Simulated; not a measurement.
**Al: one input, then a changed one**

The cell is the one relaxed in the Materials Project (mp-134), not relaxed further here; entries there can be hypothetical. The listed cell was then made from it by scaling, straining or moving an atom.

First run: DFT, r2SCAN, all-electron LAPW, scalar-relativistic.

Command: `dft run input.yaml --threads 1 --pin off --max-ram 2048MiB --backend cpu --events-out ev --progress --plain --runs-dir out` The run took about 12 s on 1 thread of a shared machine.

```yaml
crystal:
  lattice:
    - [0.0, 1.9785904003, 1.9785904003]
    - [1.9785904003, 0.0, 1.9785904003]
    - [1.9785904003, 1.9785904003, 0.0]
  atoms:
    - { symbol: Al, position: [0.0, 0.0, 0.0] }
kpoints:
  mp_grid: { grid: [15, 15, 15] }
scf:
  occupations: { method: fermi_dirac, width: 0.03 }
hamiltonian:
  xc: r2scan
  pseudopotentials: { kind: all_electron, lapw: { basis_error: 0.00025 } }
output:
  forces: true
  stress: true
  eigenvalues: true
```

Result: converged; pressure 2.89 GPa; 5 SCF iterations.

The input is then changed:

```diff
@@ -10,4 +10,5 @@
 scf:
   occupations: { method: fermi_dirac, width: 0.03 }
+  convergence: { dr2_threshold: 1.0e-11 }
 hamiltonian:
   xc: r2scan
@@ -17,3 +18,5 @@
   stress: true
   eigenvalues: true
+magnetization:
+  spin_polarized: true
```

(1) Predict the outcome of the changed run.

## Answers

(1) It converged; pressure 2.88 GPa; moment 0.00 μB; 9 SCF iterations.
